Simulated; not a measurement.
# I (Fmmm): notebook, part 2 of 3

Earlier steps stand in the parts before.

## Step 3: Relaxation of cell and atoms, PBEsol, target pressure 2 GPa, at which the enthalpy is minimised

The input, input.yaml:

```yaml
crystal:
  lattice:
    - [0.0, 2.3656004428, 3.9098401324]
    - [2.1922454667, 0.0, 3.9098401324]
    - [2.1922454667, 2.3656004428, 0.0]
  atoms:
    - { symbol: I, position: [0.0, 0.0, 0.0] }
hamiltonian:
  xc: pbesol
  pseudopotentials: { kind: paw }
kpoints:
  mp_grid: { grid: [9, 9, 9] }
scf:
  occupations: { method: fermi_dirac, width: 0.05 }
output:
  forces: true
  stress: true
  eigenvalues: true
relax:
  f_tol: 0.01
  max_steps: 40
  cell: { stress_tol: 0.05, p_target: 2.0 }
```

Potentials or basis: built-in PAW.

On the command line:

```
dft run input.yaml --threads 2 --pin off --max-ram 5632MiB --backend cpu --events-out ev --progress --plain --runs-dir out
```

Log:

```text
Warning: RAYON_NUM_THREADS=2 ignored (pool sized by the plan → 2); use --threads N
Engine: dft, x86_64-unknown-linux-gnu
Pseudopotentials: kind: paw
Pseudopotential: I, paw, valence charge 17, recommended cutoff 420 eV (normal), I.paw
Functional definition: PBEsol
  exchange = pbesol_x
  correlation = pbesol_c
Crystal: 1 atoms, lattice volume = 40.553 Å³
Basis set: ecut = 420 eV, 797 PW (Γ), exchange–correlation on 64×60×48 points (8 copies of the dense FFT grid, shifted against one another)
Bands: 13, of which v1, the nominal top of the filled ones, is band 9 counted from 1 (8 counted from 0)
Symmetry: 8 space group operations
Space group: Fmmm (ITA 69), of the structure as read, at distance tolerance 3.4e-5 Å
k-points: 125 of 729
Non-local potential: I, projectors of the file, l = 0: 2, l = 1: 2, l = 2: 2, l = 3: 2
PAW form: soft (Blöchl's): semilocal exchange-correlation on the pseudo side does not see the compensation charge
PAW frozen core: I, regenerated for the run's functional, and the local potential with it (the file was generated under x = pbe(κ = 0.804, μ = 0.2195149727645171), c = pbe(β = 0.06672455060314922))
PAW one-centre angular grid: I, 590 points (default); XC on 64 Gauss nodes
Initial density: superposition of atomic densities (neutral atoms: chi_scale 0, normalization atom), corrected by the library's trained network
Initial wavefunctions: pseudopotential atomic-orbital guess
Functional: x = pbesol(κ = 0.804, μ = 0.12345679012345678), c = pbesol(β = 0.046)
SCF iter   1: F=—  HF=-7432.191602 eV  |F-HF|=—  |Δ(HF+E_count)|=         —  Δρ=1.67e-3  dr2=8.38e-4  ethr=1.77e-3  ⟨swp⟩=6.1  Hψ=10915  notcnv=0
preconditioner: auto → LDOS  [metal: Δε(μ)=0.037 eV  Ē_g=13.139 eV  σ=0.050 eV  W_gap=0.18  n_scr=10 (ndim 8)  ℏωp=15.4 eV  f_vac=0.087  D(μ)=0.62/eV (n_scr^D=2)  β→1.0]
SCF iter   2: F=—  HF=-7432.191017 eV  |F-HF|=—  |Δ(HF+E_count)|=   5.85e-4  Δρ=4.37e-4  dr2=7.89e-5  ethr=4.93e-6  ⟨swp⟩=2.3  Hψ=3984  notcnv=0
SCF iter   3: F=—  HF=-7432.191010 eV  |F-HF|=—  |Δ(HF+E_count)|=   7.21e-6  Δρ=1.89e-4  dr2=1.12e-5  ethr=4.64e-7  ⟨swp⟩=2.0  Hψ=2593  notcnv=0
SCF iter   4: F=—  HF=-7432.191006 eV  |F-HF|=—  |Δ(HF+E_count)|=   4.41e-6  Δρ=3.16e-5  dr2=4.68e-7  ethr=6.56e-8  ⟨swp⟩=2.0  Hψ=2600  notcnv=0
iter 5 did not close the SCF: its close was put off for the readings that it lacked (scf_convergence_deferred on its scf_iter line)
SCF iter   5: F=-7432.191006 eV  HF=-7432.191006 eV  |F-HF|=4.71e-9  |Δ(HF+E_count)|=   3.19e-8  Δρ=7.47e-6  dr2=1.63e-8  ethr=2.75e-9  ⟨swp⟩=2.0  Hψ=2606  notcnv=0
[... 86 lines left out ...]
SCF 9 converged in 5 iterations: F = -7432.181104 eV  dr2 = 6.52e-12
relax step   9: F+E_penalty+E_count = -7432.18110361 eV  Δ(F+E_penalty+E_count) = +8.017e-4 eV  max|allowed force component| = 0.000e0 eV/Å  Δτ_max = 0.0000 Å  P = +1.987 GPa  Ω = 33.358 Å³  stress off target by 1.96e-2 GPa  SCF on the basis re-selected at this cell (its energy is not comparable with the rows above)  (5 SCF iters)
basis re-selected at this cell: Δ(F+E_penalty+E_count) = +8.017e-4 eV, ΔP = -0.013 GPa vs the last step (what re-selecting the basis moved, of the pressure what is left beyond the Pulay correction that the steps carried, after the strain that the cell walked since its last selection, with what the two solves' SCF thresholds leave and, on support functions, any second-order correction that the steps lacked; it is no measure of the basis error at this ecutwfc). The dense FFT grid was sized anew with the basis: this SCF ran on 30×30×24 points, the steps before it on 32×30×24, so part of this shift can come from that change (see relax.cell in the input reference). This SCF's stress stands 1.96e-2 GPa from its target on what of the cell is left free (relax.cell.stress_tol is 5.00e-2 GPa) and its largest allowed force component is 0.00e0 eV/Å (relax.f_tol is 1.00e-2 eV/Å): within both
SCF converged after 5 iterations
Free energy (F): -7432.181104 eV
Harris-Foulkes:  -7432.181104 eV  (|F-HF|=2.73e-12)
Internal energy: -7432.176137 eV  (E = F + TS)
E sigma→0 (E₀):  -7432.178620 eV
Entropy (-TS):   -0.004967 eV (-4.967 meV/atom)
Fermi energy:    8.514153 eV
--- Per-component energies (eV) ---
  E_band       = -348.951105
  E_kinetic    = 189.707530
  E_local      = -1749.834716  (includes V_loc(G=0)·N_el)
  E_nonlocal   = -90.370348
  E_hartree    = 921.821497
  E_xc         = -127.531820
  E_vxc        = -128.856604  (∫ρ·V_xc dr)
  E_paw        = -4734.415995  (= ΣΔE_a)
  E_vpaw       = -413.239987  (= ΣTr[D̂ρ^β])
  E_aug_tail   = 0.000013  (compensation charges beyond the density's cutoff)
  E_ewald      = -1841.964440
  E_core_change = 0.412142  (= ΣΔE_core)
  E_smearing   = -0.004967  (= −TS)
  E_closure    = -0.000000  (closes the sum)
  Σ components = -7432.181104   (vs F -7432.181104, Δ=0.00e0)
--- Forces (eV/Å), atoms counted from 1 ---
  atom   1  I      0.00000000     0.00000000     0.00000000
  max |Σ_I F_I| component: 9.47e-30 eV/Å
--- Stress (GPa, compression-positive) ---
        1.997454      -0.000000      -0.000000
       -0.000000       1.982690      -0.000000
       -0.000000      -0.000000       1.980391
  P = ⅓ Tr σ = 1.9868 GPa (19.868 kbar)
--- Band table (eV; the first three rows and the last of 125) ---
  k-point 0: bands = ["-37.0072", "-36.9723", "-36.7793", "-36.7783", "-36.7279", "-6.1771", "7.2254", "9.6825", "9.6911", "13.6759", "16.1854", "17.3415", "20.3775"]
  k-point 1: bands = ["-37.0039", "-36.9733", "-36.7801", "-36.7785", "-36.7266", "-6.0137", "7.0841", "8.4340", "9.7740", "14.1377", "16.6644", "17.8713", "18.4996"]
  k-point 2: bands = ["-36.9957", "-36.9759", "-36.7825", "-36.7783", "-36.7232", "-5.5509", "5.9853", "7.0222", "10.0093", "14.5441", "16.7850", "17.0761", "21.1516"]
  k-point 124: bands = ["-37.0041", "-36.9732", "-36.7791", "-36.7776", "-36.7259", "-5.3481", "3.4210", "7.7889", "9.2073", "15.3139", "16.7818", "21.1015", "24.7974"]
--- Relaxed structure (8 steps of the walk, 8 accepted, 1 SCFs on fresh bases) ---
  F+E_penalty+E_count = -7432.18110361 eV   max|allowed force component| = 0.000e0 eV/Å   (the final SCF, on the basis selected at the relaxed cell)
  cell:  # Å, volume = 33.3576 Å³
    - [-6.483649293864555e-34, 2.21989233071735, 3.3923626267636546]
    - [2.214782386432454, -4.209423797329844e-17, 3.3923626267636546]
    - [2.214782386432454, 2.21989233071735, -2.5468598361293812e-17]
  atoms:
    - { symbol: I, position: [0.0, 0.0, 0.0] }
```

Wall time 6.3 s (2 threads of AMD EPYC 9R45 (Zen 5), shared host); peak memory 0.44 GiB.

Results:

- Free energy: -7432.1811 eV
- Relaxed volume: 33.36 Å³/atom
- Relaxed cell: a = 4.054 Å, b = 4.051 Å, c = 3.136 Å, α = 67.29°, β = 67.19°, γ = 45.52°
- Space group after relaxing (to 0.05 Å): I4/mmm (No. 139)
- Energy change on relaxing (the enthalpy is what falls): +9.9 meV/atom
- Ionic steps: 9
- Pressure after relaxing: 2.0 GPa
- Band gap on the k mesh: none (metal or under the smearing width)

The path:
```
step  energy change (eV)  largest force (eV/Å)  volume (Å³)
   1              0.0000                0.0000        40.55
   2             -0.0037                0.0000        36.18
   3              0.0060                0.0000        34.09
   4              0.0153                0.0000        33.06
   5              0.0115                0.0000        33.26
   6              0.0083                0.0000        33.43
   7              0.0090                0.0000        33.36
   8              0.0091                0.0000        33.36
   9              0.0099                0.0000        33.36
```

Final structure:
```
I
1.0
     0.00000    2.21989    3.39236
     2.21478    0.00000    3.39236
     2.21478    2.21989    0.00000
I
1
Direct
  0.00000 0.00000 0.00000
```

Caveat: the volume moved by over 15 %; the plane-wave basis is chosen anew once the cell has moved, so the energies of steps on either side of that aren't comparable; an odd number of electrons without spin polarisation forces a metal; a magnetic or distorted state may lie lower; the PAW data sets come from PBE, with cores solved anew for the run's functional, which leaves a small shift of forces and pressure. Spin-orbit coupling is left out, which matters for the levels of I.

## Step 4: Relaxation of cell and atoms, PBEsol, target pressure 5 GPa, at which the enthalpy is minimised

Edit input.yaml of step 3 so:

```diff
@@ -21,2 +21,2 @@
   max_steps: 40
-  cell: { stress_tol: 0.05, p_target: 2.0 }
+  cell: { stress_tol: 0.05, p_target: 5.0 }
```

On the command line:

```
dft run input.yaml --threads 2 --pin off --max-ram 5632MiB --backend cpu --events-out ev --progress --plain --runs-dir out
```

Wall time 6.6 s (2 threads of AMD EPYC 9R45 (Zen 5), shared host); peak memory 0.43 GiB.

Results (log left out):

| Property | Result |
| --- | --- |
| Free energy | -7432.1237 eV |
| Relaxed volume | 30.60 Å³/atom |
| Relaxed cell | a = 3.874 Å, b = 3.873 Å, c = 3.094 Å, α = 66.48°, β = 66.44°, γ = 47.08° |
| Space group after relaxing (to 0.05 Å) | I4/mmm (No. 139) |
| Energy change on relaxing (the enthalpy is what falls) | +67.3 meV/atom |
| Ionic steps | 8 |
| Pressure after relaxing | 5.0 GPa |
| Band gap on the k mesh | none (metal or under the smearing width) |

Step by step:
| step | energy change (eV) | largest force (eV/Å) | volume (Å³) |
| --- | --- | --- | --- |
| 1 | 0.0000 | 0.0000 | 40.55 |
| 2 | 0.0037 | 0.0000 | 35.76 |
| 3 | 0.0258 | 0.0000 | 33.35 |
| 4 | 0.0450 | 0.0000 | 31.68 |
| 5 | 0.0729 | 0.0000 | 30.39 |
| 6 | 0.0635 | 0.0000 | 30.69 |
| 7 | 0.0663 | 0.0000 | 30.60 |
| 8 | 0.0673 | 0.0000 | 30.60 |

Final structure:
```
I
1.0
     0.00000    2.18875    3.19618
     2.18675    0.00000    3.19618
     2.18675    2.18875    0.00000
I
1
Direct
  0.00000 0.00000 0.00000
```

Levels at points of the mesh, in eV from the Fermi level:
| k point | band 6 | band 7 | band 8 | band 9 | band 10 | band 11 | band 12 | band 13 |
| --- | --- | --- | --- | --- | --- | --- | --- | --- |
| (0.00, 0.00, 0.00) | -15.19 | -0.92 | 1.32 | 1.32 | 5.70 | 7.74 | 9.19 | 11.68 |

Caveat: the volume moved by over 15 %; the plane-wave basis is chosen anew once the cell has moved, so the energies of steps on either side of that aren't comparable; an odd number of electrons without spin polarisation forces a metal; a magnetic or distorted state may lie lower; the PAW data sets come from PBE, with cores solved anew for the run's functional, which leaves a small shift of forces and pressure. Spin-orbit coupling is left out, which matters for the levels of I.

(Part 2 of 3 ends here.)
